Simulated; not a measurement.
How BeS relaxes around defects on S sites

Host: BeS (zinc blende type, F-43m), a computed cell from the Materials Project. Each run holds one defect in a supercell and relaxes the ions at the host's lattice; DFT with the program (plane waves and PAW, scalar-relativistic, PBE). Charged cells have a uniform background.

```
 defect  cell charge  atoms in the cell  neighbours in the host (Å)  after relaxing (Å)  change (%)  gap on the mesh (eV)
vacancy           +2                 53                4 Be at 2.11                2.63       +24.5                   2.5
N for S            0                 54                4 Be at 2.11                   ?           ?                     ?
F for S           +1                 54                4 Be at 2.11                2.16        +2.5                   2.8
P for S           -1                 54                4 Be at 2.11                2.07        -1.7                   2.4
```

Q: Estimate the withheld values for N for S.

A: after relaxing (Å): 1.70; change (%): -19.4; gap on the mesh (eV): none. The neighbours move outwards for vacancy (+2) and F for S (+1). They move inwards for N for S and P for S (-1). The widest shell is that of vacancy (+2) (+24.5 %), the tightest that of N for S (-19.4 %).

The perfect cells hold 54 atoms, so the defects feel their images. No gap above 0.1 eV remains in the cell of N for S, so the state there may be spread over the cell or only partly filled; the count of electrons, a small gap of the host in PBE or the small cell can cause that. The atoms started on their sites, so minima off the site may be missed. Runs in which the defect rebuilt its surroundings (a neighbour moved by more than 0.75 Å, or the shell split) are left out, so the table shows the tamer cases.

Run times: 4 timed runs behind this (inputs of 53 to 54 atoms) took 67 s to 3.5 min of wall time each, on one thread of Arm Neoverse V2 or Intel Xeon Platinum 8488C (Sapphire Rapids). Launch command: `dft run input.yaml --threads 1 --pin off --max-ram 3072MiB --backend cpu --events-out ev --progress --plain --runs-dir out`. The machines were shared, so the times are rough. The program was a development build.
